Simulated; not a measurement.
Structure: a 7-atom cell of Al4C3 (R-3m) from a materials database, at its r2SCAN minimum. Space group R-3m (No. 166), trigonal; conventional cell a = 3.337 Å, c = 24.947 Å, 11.46 Å³ an atom. Al is surrounded by 4 C at 1.96–2.16 Å; Al is surrounded by 4 C at 1.91–2.17 Å; C is surrounded by 5 Al at 1.91–2.16 Å; C is surrounded by 6 Al at 2.17 Å.

4 runs of a PAW code on this cell differ in the functional (and in the settings that go with it). Levels are in eV from each run's valence top; v1 is the last filled band, c1 the first empty one.

Run A, mean stress -0.8 GPa (compression positive):
```tsv
point	v5	v3	v1	c1	c2	c3
Γ	-0.89	-0.32	0.00	4.85	5.92	7.45
T	-1.31	-0.77	-0.07	5.10	6.81	7.50
H₂	-5.19	-3.37	-1.28	3.88	5.26	6.36
```

Run B, mean stress +2.9 GPa (compression positive):
```tsv
point	v5	v3	v1	c1	c2	c3
Γ	-0.80	-0.36	0.00	3.04	4.14	5.54
T	-1.27	-0.70	-0.06	3.29	4.94	5.55
H₂	-4.72	-3.07	-1.23	2.30	3.54	4.56
```

Run C, mean stress 0.0 GPa (compression positive):
```tsv
point	v5	v3	v1	c1	c2	c3
Γ	-0.83	-0.36	0.00	3.51	4.65	6.07
T	-1.33	-0.74	-0.06	3.75	5.54	6.18
H₂	-4.83	-3.14	-1.26	2.74	4.05	5.07
```

Run D, mean stress -0.6 GPa (compression positive):
```tsv
point	v5	v3	v1	c1	c2	c3
Γ	-0.88	-0.33	0.00	4.13	5.20	6.71
T	-1.31	-0.76	-0.07	4.38	6.07	6.76
H₂	-5.14	-3.34	-1.28	3.17	4.53	5.62
```

Problem. Match the runs to PBE, r2SCAN, HSE06, PBE0.

Solution. A is PBE0, B is PBE, C is r2SCAN, D is HSE06. In order of the gap: PBE 1.34, r2SCAN 1.70, HSE06 2.16, PBE0 2.86 eV. The stress vanishes for r2SCAN, which relaxed the cell.

The values are computed, spin-unpolarised, and not measurements.

The program warns that its thresholds are loose for a hybrid's stress.

Wall time of the runs with 7 atoms in the input: PBE band structure, 2.5 s; r2SCAN single point, 4.8 s; PBE relaxation, 11 s; r2SCAN relaxation, 17 s; PBE0 single point, 1.7 min; HSE06 single point, 1.8 min. They ran on 4 threads of Arm Neoverse V1. Launch command: `dft run input.yaml --threads 4 --pin off --max-ram 5529MiB --backend cpu --events-out ev --progress --plain --runs-dir out`. The times give a sense of scale, and aren't a controlled comparison. The hosts were shared, so the times are rough. The program was a development build.
